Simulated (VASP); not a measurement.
# AlP (F-43m) in VASP: settings compared

The runs below take AlP through single point, relaxation of cell and atoms, with PBEsol+D3(BJ), SCAN.

All numbers are computed with VASP 6.6.1; they aren't measurements. Logs are shortened: lines on timing, memory, paths and dates and some standing lists are left out, and cuts for length are marked.

**The experiment to reproduce.**

A printed reference work, data compilation reports, for a bulk crystal of AlP at 4.2 K: band gap 2.505 eV (indirect).

The runs below are set against these values where they give the same quantity.

**1. The cell of the first run**

Symmetry: F-43m, No. 216, cubic system. Conventional cell: a = 5.426 Å, b = 5.426 Å, c = 5.426 Å, α = 90.00°, β = 90.00°, γ = 90.00°. P (site symmetry -43m) has 4 Al at 2.35 Å within 3.1 Å. Within 3.1 Å of Al (site symmetry -43m) lie 4 P at 2.35 Å.

**2. Single point, PBEsol+D3(BJ), collinear spin**

INCAR

```
  PREC = Accurate
  ENCUT = 500
  EDIFF = 1E-6
  ISMEAR = -1
  SIGMA = 0.05
  LREAL = False
  LASPH = True
  NELM = 200
  ALGO = Normal
  ISIF = 2
  LWAVE = False
  LCHARG = False
  ISPIN = 2
  MAGMOM = 0.5 0
  LORBIT = 11
  GGA = PS
  IVDW = 12
  NBANDS = 15
  GGA_COMPAT = False
```

KPOINTS

```
regular mesh
0
Gamma
  8 8 8
```

POSCAR

```
AlP
1.0
    0.0000000000      2.7130291435      2.7130291435
    2.7130291435      0.0000000000      2.7130291435
    2.7130291435      2.7130291435      0.0000000000
P Al
1 1
Direct
    0.7500000000      0.7500000000      0.7500000000
    0.0000000000      0.0000000000      0.0000000000
```

Potentials or basis: VASP PAW PBE potentials, release 64 (P, Al).

The run is started by

```bash
> cat potpaw_PBE.64/P/POTCAR potpaw_PBE.64/Al/POTCAR > POTCAR
> mpirun -np 1 vasp_std > vasp.out
```

OUTCAR:

```text
PREC = Accurate
   ENCUT = 500
   EDIFF = 1E-6
   ISMEAR = -1
   LREAL = False
   LASPH = True
   NELM = 200
   ISIF = 2
   ISPIN = 2
   LORBIT = 11
   GGA = PS
   IVDW = 12
 IVDW          = 12

 ion  position               nearest neighbor table
   1  0.750  0.750  0.750-   2 2.35   2 2.35   2 2.35   2 2.35
   2  0.000  0.000  0.000-   1 2.35   1 2.35   1 2.35   1 2.35

  LATTYP: Found a face centered cubic cell.
 ALAT       =     5.4260582870

  Lattice vectors:

 A1 = (   0.0000000000,   2.7130291435,   2.7130291435)
 A2 = (   2.7130291435,   0.0000000000,   2.7130291435)
 A3 = (   2.7130291435,   2.7130291435,   0.0000000000)

Analysis of symmetry for initial positions (statically):
=====================================================================
 Subroutine PRICEL returns:
 Original cell was already a primitive cell.

 Routine SETGRP: Setting up the symmetry group for a
 face centered cubic supercell.

 Subroutine GETGRP returns: Found 24 space group operations
 (whereof 24 operations were pure point group operations)
 out of a pool of 48 trial point group operations.

The static configuration has the point symmetry T_d .

Analysis of symmetry for dynamics (positions and initial velocities):
=====================================================================
 Subroutine PRICEL returns:
 Original cell was already a primitive cell.

 Routine SETGRP: Setting up the symmetry group for a
 face centered cubic supercell.

 Subroutine GETGRP returns: Found 24 space group operations
 (whereof 24 operations were pure point group operations)
 out of a pool of 48 trial point group operations.

The dynamic configuration has the point symmetry T_d .

Analysis of structural, dynamic, and magnetic symmetry:
=====================================================================
 Subroutine PRICEL returns:
 Original cell was already a primitive cell.

 Routine SETGRP: Setting up the symmetry group for a
 face centered cubic supercell.

 Subroutine GETGRP returns: Found 24 space group operations
 (whereof 24 operations were pure point group operations)
 out of a pool of 48 trial point group operations.

The overall configuration has the point symmetry T_d .

 Subroutine INISYM returns: Found 24 space group operations
 (whereof 24 operations are pure point group operations),
 and found     1 'primitive' translations

----------------------------------------------------------------------------------------

                                     Primitive cell

  volume of cell :      39.9386

  direct lattice vectors                    reciprocal lattice vectors
     0.000000000  2.713029144  2.713029144    -0.184295846  0.184295846  0.184295846
     2.713029144  0.000000000  2.713029144     0.184295846 -0.184295846  0.184295846
     2.713029144  2.713029144  0.000000000     0.184295846  0.184295846 -0.184295846

  length of vectors
     3.836802610  3.836802610  3.836802610     0.319209768  0.319209768  0.319209768

  position of ions in fractional coordinates (direct lattice)
     0.750000000  0.750000000  0.750000000
     0.000000000  0.000000000  0.000000000

  ion indices of the primitive-cell ions
   primitive index   ion index
                 1           1
                 2           2

----------------------------------------------------------------------------------------

 KPOINTS: regular mesh

Automatic generation of k-mesh.
 Grid dimensions read from file:
 generate k-points for:    8    8    8

 Generating k-lattice:

  Cartesian coordinates                     Fractional coordinates (reciprocal lattice)
    -0.023036981  0.023036981  0.023036981     0.125000000  0.000000000  0.000000000
     0.023036981 -0.023036981  0.023036981     0.000000000  0.125000000  0.000000000
     0.023036981  0.023036981 -0.023036981     0.000000000  0.000000000  0.125000000

  Length of vectors
     0.039901221  0.039901221  0.039901221

  Shift w.r.t. Gamma in fractional coordinates (k-lattice)
     0.000000000  0.000000000  0.000000000

 Subroutine IBZKPT returns following result:
 ===========================================

 Found     29 irreducible k-points:

 Following reciprocal coordinates:
[... 36 lines left out ...]
   ISTART =      0    job   : 0-new  1-cont  2-samecut
   ICHARG =      2    charge: 1-file 2-atom 10-const
   ISPIN  =      2    spin polarized calculation?
   LNONCOLLINEAR =      F non collinear calculations
   LSORBIT =      F    spin-orbit coupling
   LASPH  =      T    aspherical Exc in radial PAW
   ENCUT  =  500.0 eV  36.75 Ry    6.06 a.u.   7.00  7.00  7.00*2*pi/ulx,y,z
   NELM   =    200;   NELMIN=  2; NELMDL= -5     # of ELM steps
   EDIFF  = 0.1E-05   stopping-criterion for ELM
   LREAL  =      F    real-space projection
   EDIFFG = 0.1E-04   stopping-criterion for IOM
   NSW    =      0    number of steps for IOM
   IBRION =     -1    ionic relax: 0-MD 1-quasi-New 2-CG
   NFREE  =      0    steps in history (QN), initial steepest desc. (CG)
   ISIF   =      2    stress and relaxation
   ISYM   =      2    0-nonsym 1-usesym 2-fastsym
   POTIM  = 0.5000    time-step for ionic-motion
   TEBEG  =    0.0;   TEEND  =   0.0 temperature during run
   PSTRESS=    0.0 pullay stress
   NELECT =       8.0000    total number of electrons
   NUPDOWN=      -1.0000    fix difference up-down
   EMIN   =  10.00;   EMAX   =-10.00  energy-range for DOS
   EFERMI =   0.00;   METHOD = LEGACY
   ISMEAR =    -1;   SIGMA  =   0.05  broadening in eV -4-tet -1-fermi 0-gaus
   EFERMI_NEDOS =   21; number of points for ismear=-14 and -15
   IALGO  =     38    algorithm
   IMIX   =      4    mixing-type and parameters
     AMIX     =   0.40;   BMIX     =  1.00
     AMIX_MAG =   1.60;   BMIX_MAG =  1.00
  volume/ion in A,a.u.               =      19.97       134.76
  Fermi-wavevector in a.u.,A,eV,Ry     =   0.957871  1.810114 12.483575  0.917517
  Thomas-Fermi vector in A             =   2.086928
   LORBIT       =     11    0 simple, 1 ext, 2 COOP (PROOUT), +10 PAW based schemes
   GGA     = PS    functional components
   LHFCALC =     F    Hartree Fock is set to
   AEXX    =    0.0000 exact exchange contribution
   IVDW    =    12    specifies the selected vdW correction
   LEPSILON=     F    determine dielectric tensor
   LRPA    =     F    only Hartree local field effects (RPA)
 spin polarized calculation
  energy-cutoff  :      500.00
  volume of cell :       39.94
 maximum number of plane-waves:      1036
   NGX = 13   NGY = 13   NGZ = 13

 number of electron       8.0000000 magnetization      -0.0004996

 number of electron       8.0000000 magnetization       0.0000671

 Free energy of the ion-electron system (eV)
  ---------------------------------------------------
  ext. energy  EPLUGINS =         0.00000000
  ---------------------------------------------------
  free energy    TOTEN  =       -10.98804297 eV

  energy without entropy =      -10.98804295  energy(sigma->0) =      -10.98804296

 E-fermi :   5.4186     XC(G=0):  -9.4369

 val. band max:        4.7083479410   @ k =   0.0000   0.0000   0.0000
 cond. band min:       6.1092419679   @ k =   0.5000   0.5000   0.0000
 fundamental gap:      1.4008940269
 Fermi energy:         5.4185671590

 spin component 1

 k-point     1 :       0.0000    0.0000    0.0000
  band No.  band energies     occupation
      1      -6.9284      1.00000
      2       4.7083      1.00000
      3       4.7083      1.00000
      4       4.7083      1.00000
      5       8.0696      0.00000
      6       9.2464      0.00000
      7       9.2464      0.00000
      8       9.2464      0.00000
      9      13.5325      0.00000
     10      13.5325      0.00000
     11      14.9376      0.00000
     12      16.9033      0.00000
     13      16.9033      0.00000
     14      16.9033      0.00000
[... 403 lines left out ...]
      4       3.1737      1.00000
      5       8.5899      0.00000
      6       9.1858      0.00000
      7      11.6079      0.00000
      8      12.4085      0.00000
      9      13.7255      0.00000
     10      16.1541      0.00000
     11      17.5335      0.00000
     12      18.1441      0.00000
     13      20.6159      0.00000
     14      21.7592      0.00000
     15      24.0100      0.00000

 [... further k-points ...]

 spin component 2

 k-point     1 :       0.0000    0.0000    0.0000
  band No.  band energies     occupation
      1      -6.9284      1.00000
      2       4.7083      1.00000
      3       4.7083      1.00000
      4       4.7083      1.00000
      5       8.0696      0.00000
      6       9.2464      0.00000
      7       9.2464      0.00000
      8       9.2464      0.00000
      9      13.5325      0.00000
     10      13.5325      0.00000
     11      14.9375      0.00000
     12      16.9033      0.00000
     13      16.9033      0.00000
     14      16.9033      0.00000
[... 403 lines left out ...]
      4       3.1737      1.00000
      5       8.5899      0.00000
      6       9.1858      0.00000
      7      11.6080      0.00000
      8      12.4085      0.00000
      9      13.7255      0.00000
     10      16.1541      0.00000
     11      17.5335      0.00000
     12      18.1441      0.00000
     13      20.6159      0.00000
     14      21.7592      0.00000
     15      24.0053      0.00000

 [... further k-points ...]

------------------------ aborting loop because EDIFF is reached ----------------------------------------

 Edisp (eV)   -0.54689

 E8    (eV) :    -0.3469

  FORCE on cell =-STRESS in cart. coord.  units (eV):
  Direction    XX          YY          ZZ          XY          YZ          ZX
  --------------------------------------------------------------------------------------
  -------------------------------------------------------------------------------------
  Total       0.02838     0.02838     0.02838     0.00000     0.00000    -0.00000
  in kB       1.13858     1.13858     1.13858     0.00000     0.00000    -0.00000
  external pressure =        1.14 kB  Pullay stress =        0.00 kB

 VOLUME and BASIS-vectors are now :
 -----------------------------------------------------------------------------
  energy-cutoff  :      500.00
  volume of cell :       39.94
      direct lattice vectors                 reciprocal lattice vectors
     0.000000000  2.713029144  2.713029144    -0.184295846  0.184295846  0.184295846
     2.713029144  0.000000000  2.713029144     0.184295846 -0.184295846  0.184295846
     2.713029144  2.713029144  0.000000000     0.184295846  0.184295846 -0.184295846

 POSITION                                       TOTAL-FORCE (eV/Angst)
 -----------------------------------------------------------------------------------
      4.06954      4.06954      4.06954         0.000000      0.000000     -0.000000
      0.00000      0.00000      0.00000        -0.000000     -0.000000      0.000000
 -----------------------------------------------------------------------------------
    total drift:                               -0.000000     -0.000000     -0.000000

  FREE ENERGIE OF THE ION-ELECTRON SYSTEM (eV)
  ---------------------------------------------------
  free  energy   TOTEN  =       -11.5349354810 eV

  energy  without entropy=      -11.5349354628  energy(sigma->0) =      -11.53493547

 total charge

# of ion       s       p       d       tot
------------------------------------------
    1        1.008   1.597   0.000   2.606
    2        0.396   0.393   0.000   0.790
--------------------------------------------------
tot          1.404   1.991   0.000   3.395

 magnetization (x)

# of ion       s       p       d       tot
------------------------------------------
    1       -0.000   0.000   0.000   0.000
    2        0.000  -0.000   0.000  -0.000
--------------------------------------------------
tot         -0.000   0.000   0.000   0.000
```

It took 27 s on 1 thread of Intel Xeon Platinum 8488C (Sapphire Rapids), shared host; peak memory 0.18 GiB.

What came out:

```yaml
Free_energy: -11.5349 eV
Pressure: 0.1 GPa
Band_gap_on_the_k_mesh: 1.40 eV (least direct gap 3.36 eV)
Net_moment: 0.00 μB per cell
Valence_electrons_inside_the_program's_atomic_spheres: P 2.61; Al 0.79
Dispersion_energy_per_atom: -0.273 eV
```

Caveat: the PAW data sets were made with another functional, which shifts forces and pressure a little.

**3. Relaxation of cell and atoms, PBEsol+D3(BJ), collinear spin**

This run uses another cell than the first one, of 20.25 Å³/atom.

INCAR

```
SYSTEM = AlP
PREC = Accurate
ENCUT = 500
EDIFF = 1E-7
ISMEAR = -1
SIGMA = 0.05
LREAL = .FALSE.
LASPH = .TRUE.
NELM = 200
ALGO = Normal
ISIF = 3
LWAVE = .FALSE.
LCHARG = .FALSE.
ISPIN = 2
MAGMOM = 0.5 0
LORBIT = 11
GGA = PS
IVDW = 12
IBRION = 2
NSW = 80
EDIFFG = -0.01
GGA_COMPAT = .FALSE.
NELMIN = 4
```

KPOINTS

```
regular mesh
0
G
  8 8 8
  0 0 0
```

POSCAR

```
AlP
1.0
    0.0000000000      2.7255000000      2.7255000000
    2.7255000000      0.0000000000      2.7255000000
    2.7255000000      2.7255000000      0.0000000000
P Al
1 1
Direct
    0.7500000000      0.7500000000      0.7500000000
    0.0000000000      0.0000000000      0.0000000000
```

Potentials or basis: VASP PAW PBE potentials, release 64 (P, Al).

The run is started by

```bash
> cat potpaw_PBE.64/P/POTCAR potpaw_PBE.64/Al/POTCAR > POTCAR
> mpirun -np 1 vasp_std > vasp.out
```

Run time: 38 s. Hardware: 1 thread of Intel Xeon Platinum 8488C (Sapphire Rapids), shared host; peak memory 0.18 GiB.

The run converged. Its results:

- Free energy: -11.5350 eV
- Relaxed volume: 19.99 Å³/atom
- Relaxed cell: a = 3.838 Å, b = 3.838 Å, c = 3.838 Å, α = 60.00°, β = 60.00°, γ = 60.00°
- Space group after relaxing (to 0.1 Å): F-43m (No. 216)
- Energy gained by relaxing: 0.9 meV/atom
- Ionic steps: 3
- Pressure after relaxing: 0.0 GPa
- Band gap on the k mesh: 1.40 eV (least direct gap 3.35 eV)
- Net moment: 0.00 μB per cell
- Valence electrons inside the program's atomic spheres: P 2.60; Al 0.79
- Dispersion energy per atom: -0.273 eV

Step by step:
| step | energy change (eV) | largest force (eV/Å) | pressure (GPa) | volume (Å³) |
| --- | --- | --- | --- | --- |
| 1 | 0.0000 | 0.0000 | -1.12 | 40.49 |
| 2 | -0.0011 | 0.0000 | 0.74 | 39.67 |
| 3 | -0.0018 | 0.0000 | 0.00 | 39.98 |

Final structure:
```
CELL_PARAMETERS angstrom
0.00000 2.71407 2.71407
2.71407 0.00000 2.71407
2.71407 2.71407 0.00000
ATOMIC_POSITIONS crystal
P 0.75000 0.75000 0.75000
Al 0.00000 0.00000 0.00000
```

Levels at points of the mesh, in eV from the valence-band top:
Spin up:
```tsv
k point	band 1	band 2	band 3	band 4	band 5	band 6	band 7	band 8
(0.00, 0.00, 0.00)	-11.63	0.00	0.00	0.00	3.35	4.54	4.54	4.54
(0.50, 0.00, 0.00)	-9.89	-5.66	-0.78	-0.78	2.80	4.75	4.75	8.13
(0.50, 0.50, 0.00)	-9.20	-5.40	-2.16	-2.16	1.40	2.36	11.14	11.14
```
Spin down:
| k point | band 1 | band 2 | band 3 | band 4 | band 5 | band 6 | band 7 | band 8 |
| --- | --- | --- | --- | --- | --- | --- | --- | --- |
| (0.00, 0.00, 0.00) | -11.63 | 0.00 | 0.00 | 0.00 | 3.35 | 4.54 | 4.54 | 4.54 |
| (0.50, 0.00, 0.00) | -9.89 | -5.66 | -0.78 | -0.78 | 2.80 | 4.75 | 4.75 | 8.13 |
| (0.50, 0.50, 0.00) | -9.20 | -5.40 | -2.16 | -2.16 | 1.40 | 2.36 | 11.14 | 11.14 |

Caveat: the PAW data sets were made with another functional, which shifts forces and pressure a little.

**4. Relaxation of cell and atoms, SCAN (20.85 Å³/atom)**

This run uses another cell than the first one, of 20.85 Å³/atom.

POSCAR

```
AlP
1.0
    0.0000000000      2.7524869036      2.7524869036
    2.7524869036      0.0000000000      2.7524869036
    2.7524869036      2.7524869036      0.0000000000
P Al
1 1
Direct
    0.7500000000      0.7500000000      0.7500000000
    0.0000000000      0.0000000000      0.0000000000
```

INCAR.step1

```
METAGGA  = SCAN           # meta-GGA
ISMEAR   = 0              # smearing method
SIGMA    = 0.03           # smearing width, eV
LWAVE    = F              # write WAVECAR
LCHARG   = F              # write CHGCAR
NSW      = 80             # ionic steps
PREC     = Accurate       # precision mode
LASPH    = T              # aspherical terms in the spheres
LREAL    = F              # projectors in reciprocal space
ALGO     = Normal         # electronic algorithm
EDIFF    = 1E-6           # SCF threshold, eV
NELM     = 120            # most SCF steps
GGA_COMPAT= F            
IBRION   = 2              # ionic algorithm
ISIF     = 3              # what is computed and relaxed
EDIFFG   = -0.005         # ionic threshold
NELMIN   = 4            
ENCUT    = 380            # plane-wave cutoff, eV
EFERMI   = MIDGAP       
LMIXTAU  = T            
POTIM    = 0.5            # step
```

INCAR.step3

```
METAGGA  = SCAN           # meta-GGA
ISMEAR   = 0              # smearing method
SIGMA    = 0.03           # smearing width, eV
LWAVE    = F              # write WAVECAR
LCHARG   = F              # write CHGCAR
PREC     = Accurate       # precision mode
LASPH    = T              # aspherical terms in the spheres
LREAL    = F              # projectors in reciprocal space
ALGO     = Normal         # electronic algorithm
EDIFF    = 1E-6           # SCF threshold, eV
NELM     = 120            # most SCF steps
GGA_COMPAT= F            
ISIF     = 2              # what is computed and relaxed
ENCUT    = 380            # plane-wave cutoff, eV
EFERMI   = MIDGAP       
LMIXTAU  = T
```

KPOINTS

```
Automatic mesh
0
Gamma
  6 6 6
  0 0 0
```

The run is started by

```bash
> cat potpaw_PBE.64/P/POTCAR potpaw_PBE.64/Al/POTCAR > POTCAR
> cp INCAR.step1 INCAR
> cp POSCAR.step1 POSCAR
> mpirun -np 1 vasp_std > vasp.out
> cp CONTCAR POSCAR
> mpirun -np 1 vasp_std > vasp.out
> cp CONTCAR POSCAR
> cp INCAR.step3 INCAR
> mpirun -np 1 vasp_std > vasp.out
```

It took 4.3 min on 1 thread of AMD EPYC 7R43 (Zen 3), shared host; peak memory 0.12 GiB.

The run converged. Its results:

```yaml
Free_energy: -19.6278 eV
Relaxed_volume: 20.40 Å³/atom
Relaxed_cell: a = 3.864 Å, b = 3.864 Å, c = 3.864 Å, α = 60.00°, β = 60.00°, γ = 60.00°
Space_group_after_relaxing_to_0.1_Å: F-43m (No. 216)
Energy_gained_by_relaxing: 2.6 meV/atom
Ionic_steps: 4
Pressure_after_relaxing: 0.0 GPa
Band_gap_on_the_k_mesh: 1.91 eV (least direct gap 3.94 eV)
```

Step by step:
```tsv
step	energy change (eV)	largest force (eV/Å)	pressure (GPa)	volume (Å³)
1	0.0000	0.0000	-1.89	41.71
2	-0.0030	0.0000	1.37	40.24
3	-0.0054	0.0000	0.03	40.81
4	-0.0053	0.0000	0.03	40.81
```

Final structure:
```xyz
2
Lattice="0.0000 2.7326 2.7326 2.7326 0.0000 2.7326 2.7326 2.7326 0.0000" Properties=species:S:1:pos:R:3 pbc="T T T"
P     4.0989    4.0989    4.0989
Al    0.0000    0.0000    0.0000
```

Levels at points of the mesh, in eV from the valence-band top:
```csv
k point,band 1,band 2,band 3,band 4,band 5,band 6,band 7,band 8
"(0.00, 0.00, 0.00)",-11.98,0.00,0.00,0.00,3.94,4.96,4.96,4.96
"(0.50, 0.00, 0.00)",-10.25,-5.66,-0.79,-0.79,3.30,5.22,5.22,8.92
"(0.50, 0.50, 0.00)",-9.57,-5.43,-2.18,-2.18,1.91,2.85,11.91,11.91
```

Caveat: the PAW data sets were made with another functional, which shifts forces and pressure a little. A k mesh can miss the band edges.

**5. The runs side by side**

```tsv
task	level	spin	cell	k mesh	cutoff (eV)	smearing	dipole correction	tolerance level	purpose	passes	gap on the mesh (eV)	pressure (GPa)	moment (μB)	relaxed volume (Å³/atom)
single point	PBEsol+D3(BJ)	collinear	a = 3.837 Å, angles 60.0°, 2 atoms	8 × 8 × 8	500	fermi-dirac 0.05 eV	no	-	-	-	1.40	0.1	0.00	-
relaxation of cell and atoms	PBEsol+D3(BJ)	collinear	relaxed from a = 3.854 Å, angles 60.0°, 2 atoms	8 × 8 × 8	500	fermi-dirac 0.05 eV	no	-	-	-	1.40	0.0	0.00	19.99
relaxation of cell and atoms	SCAN	off	relaxed from a = 3.893 Å, angles 60.0°, 2 atoms	6 × 6 × 6	380	gaussian 0.03 eV	-	standard	cell	2	1.91	0.0	-	20.40
```

Alike in all rows: potentials or basis VASP PAW PBE potentials, release 64 (P, Al).

Caveats: the PAW data sets were made with another functional, which shifts forces and pressure a little.

Total energies depend on the potentials used, so only differences within one code and one set of settings carry meaning.

**6. Comparison with measurements**

Step 2. Against the measured gap of AlP, 2.505 eV (indirect; 4.2 K; a printed reference work, data compilation), the calculated 1.40 eV is off by -1.10 eV. The value is that of PBEsol+D3(BJ) on a finite k mesh, which can miss the band edges, without temperature or zero-point motion. Semilocal functionals fall short of measured gaps as a rule.
